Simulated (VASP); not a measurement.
# SnS (F-43m) in VASP: a series of runs

One crystal, SnS, is run at these levels: PBE; tasks: dielectric tensor.

Everything below comes from runs of VASP 6.6.1. Logs are shortened: lines on timing, memory, paths and dates and some standing lists are left out, and cuts for length are marked.

## 1. Starting point

Symmetry: F-43m, No. 216, cubic system. Conventional cell: a = 6.530 Å, b = 6.530 Å, c = 6.530 Å, α = 90.00°, β = 90.00°, γ = 90.00°. Sn (site symmetry -43m) has 4 S at 2.83 Å as nearest neighbours. Around S (site symmetry -43m) lie 4 Sn at 2.83 Å.

Measurements of this composition are mostly on another form, of space group No. 62.

## 2. Dielectric tensor, PBE

Contents of INCAR:

```
SYSTEM = SnS
ALGO = Normal
EDIFF = 1E-8
ENCUT = 400
GGA = PE
ISIF = 2
ISMEAR = 0
LASPH = .True.
LCHARG = .False.
LEPSILON = .True.
LREAL = .False.
LWAVE = .False.
NELM = 100
PREC = Accurate
SIGMA = 0.1
```

Contents of KPOINTS:

```
k-points
0
Gamma
  8 8 8
  0 0 0
```

Contents of POSCAR:

```
SnS
1.0
    0.0000000000      3.2651420000      3.2651420000
    3.2651420000      0.0000000000      3.2651420000
    3.2651420000      3.2651420000      0.0000000000
Sn S
1 1
Direct
    0.0000000000      0.0000000000      0.0000000000
    0.2500000000      0.2500000000      0.2500000000
```

Potentials or basis: VASP PAW PBE potentials, release 64 (Sn_d, S).

Run with:

```sh
cat potpaw_PBE.64/Sn_d/POTCAR potpaw_PBE.64/S/POTCAR > POTCAR
mpirun -np 1 vasp_std > vasp.out
```

OUTCAR:

```text
SYSTEM = SnS
   EDIFF = 1E-8
   ENCUT = 400
   GGA = PE
   ISIF = 2
   ISMEAR = 0
   LASPH = .True.
   LEPSILON = .True.
   LREAL = .False.
   NELM = 100
   PREC = Accurate

 Found     29 irreducible k-points:

 Following reciprocal coordinates:
            Coordinates               Weight
  0.000000  0.000000  0.000000      1.000000
  0.125000  0.000000  0.000000      8.000000
  0.250000  0.000000  0.000000      8.000000
  0.375000  0.000000  0.000000      8.000000
  0.500000  0.000000  0.000000      4.000000
  0.125000  0.125000  0.000000      6.000000
   k-points           NKPTS =     29   k-points in BZ     NKDIM =     29   number of bands    NBANDS=     14
   number of dos      NEDOS =    301   number of ions     NIONS =      2
   total plane-waves  NPLWV =  27000
   dimension x,y,z NGX =    30 NGY =   30 NGZ =   30
   dimension x,y,z NGXF=    60 NGYF=   60 NGZF=   60
   ions per type =               1   1
   NGX,Y,Z   is equivalent  to a cutoff of  10.80, 10.80, 10.80 a.u.
   NGXF,Y,Z  is equivalent  to a cutoff of  21.60, 21.60, 21.60 a.u.
 SYSTEM =  SnS
   PREC   = accura    normal or accurate (medium, high low for compatibility)
   ISTART =      0    job   : 0-new  1-cont  2-samecut
   ICHARG =      2    charge: 1-file 2-atom 10-const
   ISPIN  =      1    spin polarized calculation?
   LNONCOLLINEAR =      F non collinear calculations
   LSORBIT =      F    spin-orbit coupling
   LASPH  =      T    aspherical Exc in radial PAW
   ENCUT  =  400.0 eV  29.40 Ry    5.42 a.u.   7.53  7.53  7.53*2*pi/ulx,y,z
   NELM   =    100;   NELMIN=  2; NELMDL= -5     # of ELM steps
   EDIFF  = 0.1E-07   stopping-criterion for ELM
   LREAL  =      F    real-space projection
   EDIFFG = 0.1E-06   stopping-criterion for IOM
   NSW    =      0    number of steps for IOM
   IBRION =     -1    ionic relax: 0-MD 1-quasi-New 2-CG
   NFREE  =      0    steps in history (QN), initial steepest desc. (CG)
   ISIF   =      2    stress and relaxation
   ISYM   =      2    0-nonsym 1-usesym 2-fastsym
   POTIM  = 0.5000    time-step for ionic-motion
   TEBEG  =    0.0;   TEEND  =   0.0 temperature during run
   PSTRESS=    0.0 pullay stress
   NELECT =      20.0000    total number of electrons
   NUPDOWN=      -1.0000    fix difference up-down
   EMIN   =  10.00;   EMAX   =-10.00  energy-range for DOS
   EFERMI =   0.00;   METHOD = LEGACY
   ISMEAR =     0;   SIGMA  =   0.10  broadening in eV -4-tet -1-fermi 0-gaus
   EFERMI_NEDOS =   21; number of points for ismear=-14 and -15
   IALGO  =     38    algorithm
[... 154 lines left out ...]
      0.00000      0.00000      0.00000        -0.000000     -0.000000      0.000000
      1.63257      1.63257      1.63257         0.000000      0.000000     -0.000000
 -----------------------------------------------------------------------------------
    total drift:                               -0.000000     -0.000000      0.000000

  FREE ENERGIE OF THE ION-ELECTRON SYSTEM (eV)
  ---------------------------------------------------
  free  energy   TOTEN  =        -8.3087907299 eV

  energy  without entropy=       -8.3083680300  energy(sigma->0) =       -8.30857938

 HEAD OF MICROSCOPIC STATIC DIELECTRIC TENSOR (INDEPENDENT PARTICLE, excluding Hartree and local field effects)
 ------------------------------------------------------
          10.780238     0.000000     0.000000
           0.000000    10.780238    -0.000000
           0.000000    -0.000000    10.780238
 ------------------------------------------------------

 Free energy of the ion-electron system (eV)
  ---------------------------------------------------
  ---------------------------------------------------
  free energy    TOTEN  =        -1.79089662 eV

  energy without entropy =       -1.79089662

------------------------ aborting loop because EDIFF is reached ----------------------------------------

--------------------------------------- Ionic step        2  -------------------------------------------

------------------------ aborting loop because EDIFF is reached ----------------------------------------

--------------------------------------- Ionic step        3  -------------------------------------------

 Free energy of the ion-electron system (eV)
  ---------------------------------------------------
  ---------------------------------------------------
  free energy    TOTEN  =        -1.79097986 eV

  energy without entropy =       -1.79097986

------------------------ aborting loop because EDIFF is reached ----------------------------------------

 PIEZOELECTRIC TENSOR FIELD DIRECTION 3  (e Angst)
 -----------------------------------------------------------------------------
     0.00567 -4.88886  0.00000           ( -0.00000 -0.04714  0.00000)
    -4.88886  0.00567  0.00000           ( -0.04714 -0.00000  0.00000)
     0.00000  0.00000 -0.01030           (  0.00000  0.00000 -0.00000)

 PIEZOELECTRIC TENSOR FIELD DIRECTION 3  (C/m^2)
 -----------------------------------------------------------------------------
     0.00131 -1.12508  0.00000
    -1.12508  0.00131  0.00000
     0.00000  0.00000 -0.00237

 MACROSCOPIC STATIC DIELECTRIC TENSOR (including local field effects in DFT)
 ------------------------------------------------------
           9.647193    -0.000000     0.000000
           0.000000     9.647193     0.000000
           0.000000    -0.000000     9.647193
 ------------------------------------------------------

 PIEZOELECTRIC TENSOR (including local field effects)  for field in x, y, z        (e  Angst)
          XX          YY          ZZ          XY          YZ          ZX
  --------------------------------------------------------------------------------
  x     0.00000     0.00000     0.00000    -0.00000    -4.88284     0.00000
  y    -0.00000     0.00000     0.00000     0.00000    -0.00000    -4.88284
  z     0.00000     0.00000     0.00000    -4.88284     0.00000    -0.00000

 PIEZOELECTRIC TENSOR (including local field effects)  for field in x, y, z        (C/m^2)
          XX          YY          ZZ          XY          YZ          ZX
  --------------------------------------------------------------------------------
  x     0.00000     0.00000     0.00000    -0.00000    -1.12369     0.00000
  y    -0.00000     0.00000     0.00000     0.00000    -0.00000    -1.12369
  z     0.00000     0.00000     0.00000    -1.12369     0.00000    -0.00000

 BORN EFFECTIVE CHARGES (including local field effects) (in |e|, cummulative output)
 ---------------------------------------------------------------------------------
 ion    1
    1     2.47892     0.00000     0.00000
    2     0.00000     2.47892     0.00000
    3     0.00000     0.00000     2.47892
 ion    2
    1    -2.47892     0.00000     0.00000
    2     0.00000    -2.47892     0.00000
    3     0.00000     0.00000    -2.47892
```

stdout:

```text
POSCAR found type information on POSCAR SnS
 POSCAR found :  2 types and       2 ions
 scaLAPACK will be used
 LDA part: xc-table for (Slater+PW92), standard interpolation
 POSCAR, INCAR and KPOINTS ok, starting setup
 FFT: planning ... GRIDC
 FFT: planning ... GRID_SOFT
 FFT: planning ... GRID
 WAVECAR not read
 entering main loop
 Linear response reoptimize wavefunctions to high precision
 Linear response G [H, r] |phi>, progress :
  Direction:   1
 Linear response G [H, r] |phi>, progress :
  Direction:   2
 Linear response G [H, r] |phi>, progress :
  Direction:   3
 Linear response to external field (no local field effect), progress :
  Direction:   1
 dielectric tensor                  component  1 :    14.324    -0.102     0.150
 Linear response to external field (no local field effect), progress :
  Direction:   2
 dielectric tensor                  component  2 :    -0.089     8.797    -1.185
 Linear response to external field (no local field effect), progress :
  Direction:   3
 dielectric tensor                  component  3 :     0.031    -1.165     9.220
 Linear response to external field, progress :
  Direction:   1
 dielectric tensor                  component  1 :     9.647    -0.400    -0.263
 Linear response to external field, progress :
  Direction:   2
 dielectric tensor                  component  2 :    -0.341     9.647    -0.434
 Linear response to external field, progress :
  Direction:   3
 dielectric tensor                  component  3 :    -0.321    -0.323     9.647
 Born effective charges drift removed
```

Run time: 3.3 min. Hardware: 1 thread of Intel Xeon 6975P-C (Granite Rapids), shared host; peak memory 0.3 GiB.

These settings aren't checked as converged: the numbers below hold their error.

What came out:

```yaml
Band_gap_on_the_k_mesh: 0.18 eV, indirect (least direct gap 0.74 eV)
Electronic_dielectric_tensor_diagonal: 9.65
Born_charges_mean_of_the_diagonal: Sn +2.48; S -2.48 e
```

Caveat: the gap is small at this level, which inflates the dielectric constant; spin-orbit coupling is left out, which moves the levels of the heavy elements.

## 3. Dielectric tensor, PBE

INCAR, as its differences from that of step 2:

```diff
@@ -3,3 +3,3 @@
 EDIFF = 1E-8
-ENCUT = 400
+ENCUT = 460
 GGA = PE
@@ -14,2 +14,2 @@
 PREC = Accurate
-SIGMA = 0.1
+SIGMA = 0.01
```

KPOINTS is that of step 2.

POSCAR is that of step 2.

Potentials or basis: VASP PAW PBE potentials, release 64 (Sn_d, S).

Run with:

```sh
cat potpaw_PBE.64/Sn_d/POTCAR potpaw_PBE.64/S/POTCAR > POTCAR
mpirun -np 1 vasp_std > vasp.out
```

OUTCAR:

```text
SYSTEM = SnS
   EDIFF = 1E-8
   ENCUT = 460
   GGA = PE
   ISIF = 2
   ISMEAR = 0
   LASPH = .True.
   LEPSILON = .True.
   LREAL = .False.
   NELM = 100
   PREC = Accurate

 Found     29 irreducible k-points:

 Following reciprocal coordinates:
            Coordinates               Weight
  0.000000  0.000000  0.000000      1.000000
  0.125000  0.000000  0.000000      8.000000
  0.250000  0.000000  0.000000      8.000000
  0.375000  0.000000  0.000000      8.000000
  0.500000  0.000000  0.000000      4.000000
  0.125000  0.125000  0.000000      6.000000
   k-points           NKPTS =     29   k-points in BZ     NKDIM =     29   number of bands    NBANDS=     14
   number of dos      NEDOS =    301   number of ions     NIONS =      2
   total plane-waves  NPLWV =  32768
   dimension x,y,z NGX =    32 NGY =   32 NGZ =   32
   dimension x,y,z NGXF=    64 NGYF=   64 NGZF=   64
   ions per type =               1   1
   NGX,Y,Z   is equivalent  to a cutoff of  11.52, 11.52, 11.52 a.u.
   NGXF,Y,Z  is equivalent  to a cutoff of  23.04, 23.04, 23.04 a.u.
 SYSTEM =  SnS
   PREC   = accura    normal or accurate (medium, high low for compatibility)
   ISTART =      0    job   : 0-new  1-cont  2-samecut
   ICHARG =      2    charge: 1-file 2-atom 10-const
   ISPIN  =      1    spin polarized calculation?
   LNONCOLLINEAR =      F non collinear calculations
[... 213 lines left out ...]
  ---------------------------------------------------
  free energy    TOTEN  =        -1.79616035 eV

  energy without entropy =       -1.79616035

------------------------ aborting loop because EDIFF is reached ----------------------------------------

 PIEZOELECTRIC TENSOR FIELD DIRECTION 3  (e Angst)
 -----------------------------------------------------------------------------
     0.00570 -4.89991  0.00000           ( -0.00000 -0.04719  0.00000)
    -4.89991  0.00570  0.00000           ( -0.04719 -0.00000  0.00000)
     0.00000  0.00000 -0.01034           (  0.00000  0.00000 -0.00000)

 PIEZOELECTRIC TENSOR FIELD DIRECTION 3  (C/m^2)
 -----------------------------------------------------------------------------
     0.00131 -1.12762  0.00000
    -1.12762  0.00131  0.00000
     0.00000  0.00000 -0.00238

 MACROSCOPIC STATIC DIELECTRIC TENSOR (including local field effects in DFT)
 ------------------------------------------------------
           9.667450     0.000000     0.000000
          -0.000000     9.667450     0.000000
          -0.000000    -0.000000     9.667450
 ------------------------------------------------------

 PIEZOELECTRIC TENSOR (including local field effects)  for field in x, y, z        (e  Angst)
          XX          YY          ZZ          XY          YZ          ZX
  --------------------------------------------------------------------------------
  x    -0.00000    -0.00000    -0.00000     0.00000    -4.89385     0.00000
  y    -0.00000     0.00000    -0.00000     0.00000     0.00000    -4.89385
  z    -0.00000    -0.00000    -0.00000    -4.89385     0.00000     0.00000

 PIEZOELECTRIC TENSOR (including local field effects)  for field in x, y, z        (C/m^2)
          XX          YY          ZZ          XY          YZ          ZX
  --------------------------------------------------------------------------------
  x    -0.00000    -0.00000    -0.00000     0.00000    -1.12622     0.00000
  y    -0.00000     0.00000    -0.00000     0.00000     0.00000    -1.12622
  z    -0.00000    -0.00000    -0.00000    -1.12622     0.00000     0.00000

 BORN EFFECTIVE CHARGES (including local field effects) (in |e|, cummulative output)
 ---------------------------------------------------------------------------------
 ion    1
    1     2.48048     0.00000     0.00000
    2     0.00000     2.48048     0.00000
    3     0.00000     0.00000     2.48048
 ion    2
    1    -2.48048    -0.00000    -0.00000
    2    -0.00000    -2.48048    -0.00000
    3    -0.00000     0.00000    -2.48048
```

It took 2.7 min on 1 thread of Intel Xeon 6975P-C (Granite Rapids), shared host; peak memory 0.36 GiB.

These settings aren't checked as converged: the numbers below hold their error.

What came out:

| Item | Value |
| --- | --- |
| Band gap on the k mesh | 0.18 eV, indirect (least direct gap 0.74 eV) |
| Electronic dielectric tensor (diagonal) | 9.67 |
| Born charges (mean of the diagonal) | Sn +2.48; S -2.48 e |

Caveat: the gap is small at this level, which inflates the dielectric constant; spin-orbit coupling is left out, which moves the levels of the heavy elements.

## 4. Dielectric tensor, PBE

INCAR, as its differences from that of step 3:

```diff
@@ -3,3 +3,3 @@
 EDIFF = 1E-8
-ENCUT = 460
+ENCUT = 520
 GGA = PE
```

KPOINTS is that of step 3.

POSCAR is that of step 3.

Potentials or basis: VASP PAW PBE potentials, release 64 (Sn_d, S).

Run with:

```sh
cat potpaw_PBE.64/Sn_d/POTCAR potpaw_PBE.64/S/POTCAR > POTCAR
mpirun -np 1 vasp_std > vasp.out
```

OUTCAR:

```text
SYSTEM = SnS
   EDIFF = 1E-8
   ENCUT = 520
   GGA = PE
   ISIF = 2
   ISMEAR = 0
   LASPH = .True.
   LEPSILON = .True.
   LREAL = .False.
   NELM = 100
   PREC = Accurate

 Found     29 irreducible k-points:

 Following reciprocal coordinates:
            Coordinates               Weight
  0.000000  0.000000  0.000000      1.000000
  0.125000  0.000000  0.000000      8.000000
  0.250000  0.000000  0.000000      8.000000
  0.375000  0.000000  0.000000      8.000000
  0.500000  0.000000  0.000000      4.000000
  0.125000  0.125000  0.000000      6.000000
   k-points           NKPTS =     29   k-points in BZ     NKDIM =     29   number of bands    NBANDS=     14
   number of dos      NEDOS =    301   number of ions     NIONS =      2
   total plane-waves  NPLWV =  46656
[... 240 lines left out ...]
     0.00131 -1.12763  0.00000
    -1.12763  0.00131  0.00000
     0.00000  0.00000 -0.00238

 MACROSCOPIC STATIC DIELECTRIC TENSOR (including local field effects in DFT)
 ------------------------------------------------------
           9.665624     0.000000    -0.000000
          -0.000000     9.665624    -0.000000
          -0.000000     0.000000     9.665624
 ------------------------------------------------------

 PIEZOELECTRIC TENSOR (including local field effects)  for field in x, y, z        (e  Angst)
          XX          YY          ZZ          XY          YZ          ZX
  --------------------------------------------------------------------------------
  x     0.00000     0.00000     0.00000     0.00000    -4.89389     0.00000
  y     0.00000     0.00000    -0.00000     0.00000     0.00000    -4.89389
  z    -0.00000     0.00000     0.00000    -4.89389     0.00000     0.00000

 PIEZOELECTRIC TENSOR (including local field effects)  for field in x, y, z        (C/m^2)
          XX          YY          ZZ          XY          YZ          ZX
  --------------------------------------------------------------------------------
  x     0.00000     0.00000     0.00000     0.00000    -1.12623     0.00000
  y     0.00000     0.00000    -0.00000     0.00000     0.00000    -1.12623
  z    -0.00000     0.00000     0.00000    -1.12623     0.00000     0.00000

 BORN EFFECTIVE CHARGES (including local field effects) (in |e|, cummulative output)
 ---------------------------------------------------------------------------------
 ion    1
    1     2.48038     0.00000    -0.00000
    2     0.00000     2.48038     0.00000
    3     0.00000     0.00000     2.48038
 ion    2
    1    -2.48038     0.00000     0.00000
    2     0.00000    -2.48038     0.00000
    3    -0.00000    -0.00000    -2.48038
```

stdout:

```text
POSCAR found type information on POSCAR SnS
 POSCAR found :  2 types and       2 ions
 scaLAPACK will be used
 LDA part: xc-table for (Slater+PW92), standard interpolation
 POSCAR, INCAR and KPOINTS ok, starting setup
 FFT: planning ... GRIDC
 FFT: planning ... GRID_SOFT
 FFT: planning ... GRID
 WAVECAR not read
 entering main loop
 Linear response reoptimize wavefunctions to high precision
 Linear response G [H, r] |phi>, progress :
  Direction:   1
 Linear response G [H, r] |phi>, progress :
  Direction:   2
 Linear response G [H, r] |phi>, progress :
  Direction:   3
 Linear response to external field (no local field effect), progress :
  Direction:   1
 dielectric tensor                  component  1 :    14.352    -0.102     0.150
 Linear response to external field (no local field effect), progress :
  Direction:   2
 dielectric tensor                  component  2 :    -0.089     8.809    -1.186
 Linear response to external field (no local field effect), progress :
  Direction:   3
 dielectric tensor                  component  3 :     0.031    -1.166     9.240
 Linear response to external field, progress :
  Direction:   1
 dielectric tensor                  component  1 :     9.666    -0.400    -0.263
 Linear response to external field, progress :
  Direction:   2
 dielectric tensor                  component  2 :    -0.341     9.666    -0.435
 Linear response to external field, progress :
  Direction:   3
 dielectric tensor                  component  3 :    -0.321    -0.323     9.666
 Born effective charges drift removed
```

It took 4.3 min on 1 thread of Intel Xeon 6975P-C (Granite Rapids), shared host; peak memory 0.41 GiB.

These settings aren't checked as converged: the numbers below hold their error.

What came out:

```yaml
Band_gap_on_the_k_mesh: 0.18 eV, indirect (least direct gap 0.74 eV)
Electronic_dielectric_tensor_diagonal: 9.67
Born_charges_mean_of_the_diagonal: Sn +2.48; S -2.48 e
```

Caveat: the gap is small at this level, which inflates the dielectric constant; spin-orbit coupling is left out, which moves the levels of the heavy elements.

## 5. For comparison

An earlier run on the cell as given: functional PBE; potentials or basis VASP PAW PBE potentials, release 64 (Sn_d, S); cutoff 520 eV; k mesh 7 × 7 × 7; occupations fermi-dirac, width 0.05 eV; no spin polarisation.

- Pressure: -0.1 GPa
- Band gap on the k mesh: 0.40 eV, indirect (least direct gap 0.81 eV)
